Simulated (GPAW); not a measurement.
Runs of GPAW 26.7.0 on CsAu. It takes space group Pm-3m (No. 221, cubic). The conventional cell has a = 4.258 Å, b = 4.258 Å, c = 4.258 Å, α = 90.00°, β = 90.00°, γ = 90.00°. Au (site symmetry m-3m) has 8 Cs at 3.69 Å as nearest neighbours. Around Cs (site symmetry m-3m) lie 8 Au at 3.69 Å. 

```csv
task,level,potentials or basis,U,band path,band points,gap on the mesh (eV),pressure (GPa)
band structure,PBEsol,"PAW data sets generated in the run's folder for this functional, pw",-,"GXMGRX,MR",100,0.83,-0.7
band structure,PBEsol+U,"PAW data sets generated in the run's folder for this functional, pw",Au d U = 1 eV,"GXMGRX,MR",100,0.75,-0.6
band structure,PBEsol+U,"PAW data sets generated in the run's folder for this functional, pw",Au d U = 6 eV,"GXMGRX,MR",100,0.36,-0.2
band structure,PBEsol+U,"PAW data sets generated in the run's folder for this functional, pw",Au d U = 3 eV,"GXMGRX,MR",100,0.59,-0.5
single point,TB-mBJ,"GPAW PAW data sets for LDA (gpaw-data 1.2.1), pw",-,-,-,(d),-
band structure,PBEsol+U,"PAW data sets generated in the run's folder for this functional, pw",Au d U = 2 eV,"GXMGRX,MR",100,(c),-0.6
band structure,PBEsol+U,"PAW data sets generated in the run's folder for this functional, pw",Au d U = 8 eV,"GXMGRX,MR",100,(a),-0.1
band structure,PBEsol+U,"PAW data sets generated in the run's folder for this functional, pw",Au d U = 4 eV,"GXMGRX,MR",100,0.51,(b)
```

Alike in all rows: no spin polarisation; cell as given; k mesh 6 × 6 × 6; cutoff (eV) 600; smearing fermi-dirac 0.05 eV.

Question: Fill in the values left out.

Answer: (a) 0.22; (b) -0.4; (c) 0.67; (d) 1.03.

Caveats: spin-orbit coupling is left out, which moves the levels of the heavy elements; with these Cu and Au data sets, volumes or pressures lay over 1.5 % or 2 GPa off other programs in two to four cells of ten (some runs); the U is typed as a test and isn't derived for this compound (some runs); a model potential gives levels but no total energy (some runs); the PAW data sets were made with another functional, which shifts forces and pressure a little (some runs).

A k mesh can miss the band edges, and the runs leave out spin-orbit coupling on Au, Cs.

Wall time of the runs with 2 atoms in the input: TB-mBJ single point, 49 s; PBEsol+U band structure (6 runs), 89 to 95 s each; PBEsol band structure, 92 s. They ran on one thread of Arm Neoverse V1. This isn't a like-for-like benchmark. The hosts were shared with other jobs.
